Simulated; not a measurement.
Free-standing sheet of HfS3, cell area 18.155 Å²:

```
CELL_PARAMETERS angstrom
3.58126 0.00000 0.00000
0.00000 5.06957 0.00000
0.00000 0.00000 37.79791
ATOMIC_POSITIONS crystal
S 0.25000 0.63037 0.42228
S 0.25000 0.21636 0.42228
Hf 0.75000 0.42337 0.46345
S 0.75000 0.92337 0.48728
S 0.25000 0.42338 0.51272
Hf 0.25000 0.92338 0.53655
S 0.75000 0.13039 0.57772
S 0.75000 0.71638 0.57772
```

Theory: DFT PBE+D3(BJ), scalar-relativistic, plane waves, PAW. Cutoff 420 eV; k points 8×6×1 on the computed 8-atom cell (Γ-centred); Gaussian smearing, width 0.02 eV; no spin polarisation. No periodic images along c.

In an external field along +c, atoms held, its energy changes by -14.768 meV a cell at +0.2 V/Å and by -14.768 meV at −0.2 V/Å.

Question: What dipole and polarisability along c does the sheet have?

Answer: ΔE = −pF − αF²/2. The odd part gives p = −[ΔE(+F) − ΔE(−F)]/(2F) = 0.0000 e·Å a cell (none within the accuracy). The even part gives α = −[ΔE(+F) + ΔE(−F)]/F² = 0.7384 e·Å²/V.

Question: What thickness does that polarisability stand for?

Answer: α/(ε0·A) = 0.7384 × 180.95/18.155 = 7.36 Å. For a slab of thickness t and dielectric constant ε this equals t(1 − 1/ε), so it is the thickness over which the sheet would screen the field wholly.

Question: Predict the energy change at +0.35 V/Å.

Answer: −p·0.35 − α·0.35²/2 = -45.23 meV; the calculation gives -45.23 meV, so the response is still linear.

Spin-orbit coupling is left out, which matters for the bands of heavy elements.

The sheet has no dipole normal to its plane, as its structure requires: inversion exchanges the two faces, so the energy can't depend on the sign of the field. The close sulfur pairs on each face are disulfide units, which with the separate sulfide ions give the usual picture of Hf(IV), but the polar Hf–S bonds cancel across the sheet. What remains is an induced dipole, from the shift of valence charge in the filled, rather diffuse sulfur states and their mixing with empty Hf d states. The equivalent screening thickness of 7.36 Å exceeds the distance between the outer sulfur planes, which suggests that the electron density spilling beyond those nuclei contributes to the response. The agreement at +0.35 V/Å shows that higher even-order terms are negligible up to that field, while the odd ones vanish by symmetry. The polarisability is purely electronic, so in a static field the displacement of Hf against S would add to it by an amount not determined here.

Time and hardware: 4 timed runs behind this (PBE+D3(BJ) single point; inputs of 8 atoms) took 83 to 89 s of wall time each, on 2 threads of Intel Xeon Platinum 8488C (Sapphire Rapids), where recorded. Launch command of the longest: `dft run input.yaml --threads 2 --pin off --max-ram 6144MiB --backend cpu --events-out ev --progress --plain --runs-dir out`. Some hosts were shared, so the times are rough. The program was a development build.
